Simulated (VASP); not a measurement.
RbBi under changes of volume

One of the cells (43.202 Å³/atom); the others are scaled copies at fixed shape and fractional positions:

```
CELL_PARAMETERS angstrom
4.71630 0.00000 0.00000
0.00000 4.71630 0.00000
0.00000 0.00000 3.88444
ATOMIC_POSITIONS crystal
Bi 0.00000 0.00000 0.00000
Rb 0.50000 0.50000 0.50000
```

The cell comes from a database or a generator and needn't be the stable form of this composition.

- Program: VASP 6.6.1
- Functional: PBE
- Potentials or basis: VASP PAW PBE potentials, release 64 (Bi_d, Rb_sv)
- Cutoff: 520 eV
- k mesh: 6 × 6 × 7
- Occupations: fermi-dirac, width 0.05 eV
- Spin: no spin polarisation

| volume (Å³/atom) | energy over the lowest point (meV/atom) | pressure (GPa) |
| --- | --- | --- |
| 39.813 | 3.55 | 0.7 |
| 40.660 | 0.79 | 0.3 |
| 41.507 | 0.00 | -0.1 |
| 43.202 | ? | ? |
| 44.049 | 7.44 | -0.9 |
| 44.896 | 12.64 | -1.1 |

**Question.** What does the run at 43.202 Å³/atom give?

**Answer.** Energy over the lowest point 3.50 meV/atom; pressure -0.6 GPa.

Worked out: A Birch-Murnaghan fit of order 3 (a polynomial in V^(-2/3)) to the other rows has its minimum at 41.45 Å³/atom with B0 = V·E''(V) = 16.4 GPa and B' = 4.5 at fixed shape and positions, which overstates the stiffness. It gives 3.50 meV/atom at 43.202 Å³/atom, against the run's 3.50, and -dE/dV = -0.6 GPa, against -0.6.

Energies are extrapolated to zero smearing.

Cost: 6 timed runs behind this (PBE equation of state; inputs of 2 atoms) needed 26 to 29 s of wall time each (median 29 s), on one MPI rank of AMD EPYC 9R45 (Zen 5). Launch command: `mpirun -np 1 vasp_std > vasp.out`. The hosts were shared with other jobs.
